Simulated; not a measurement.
K₂NaCrF₆: the gap against volume

K₂NaCrF₆, Fm-3m, a = 8.426 Å. The structure is a COD entry; whether it is the stable form wasn't checked. The program: PBE+U, PAW, 420 eV, Γ-centred 6×6×6 mesh on 10 atoms, Gaussian smearing 0.02 eV; U_eff Cr 3.70 eV; collinear spin, largest moment 2.4 μB. Shape and atoms are relaxed at each volume; x = ln(V/V0) with V0 = 14.953 Å³/atom. The gap is read at the mesh points alone.

| x | gap y (eV) |
| --- | --- |
| -0.1278 | 4.287 |
| -0.0943 | 4.234 |
| -0.0619 | 4.185 |
| -0.0305 | 4.142 |
| 0.0000 | 4.102 |
| 0.0296 | 4.067 |
| 0.0583 | 4.035 |
| 0.0953 | ? |

Question: Fit a straight line to the other rows, give the volume deformation potential of the gap and its pressure coefficient, and predict the missing gap. B0 = 41.6 GPa.

Answer: Means x = -0.03237, y = 4.1503; Σ(Δx)² = 0.02693, ΣΔxΔy = -0.03645; the slope is their ratio. y = 4.1065 − 1.3536 x. The slope is the deformation potential a = dE_g/d ln V = -1.35 eV, and dE_g/dP = −a/B0 = 32.5 meV/GPa. With a term in x² added, the coefficient of x becomes -1.245, 8 % less, which shows how far this figure hangs on the form. At x = 0.0953 the fit asked for gives 3.978 eV. The run gave 3.998 eV, so the fit is 0.020 eV too low, 6.9 % of the span of the series, against an rms of 0.005 eV on the fitted rows. The row lies outside the fitted range. With a term in x² added, a fit to the same known rows predicts 3.998 eV, so most of the miss is curvature that the known rows already hold.

The state reached may not be the lowest one. The cell holds one magnetic atom, so it can only be ferromagnetic; an antiferromagnetic order may lie lower. The gap lies between magnetic d or f levels as this functional and this order place them; the measured one can be wider, narrower or absent.

Wall times with 10 atoms in the input, where recorded: PBE+U relaxation (7 runs), 61 to 86 s each; PBE+U cell relaxation, 3.2 min. They ran on 2 threads (processor not recorded). Launch command: `dft run input.yaml --threads 2 --pin off --max-ram 5120MiB --backend cpu --events-out ev --progress --plain --runs-dir out`. This isn't a like-for-like benchmark. The program was a development build.
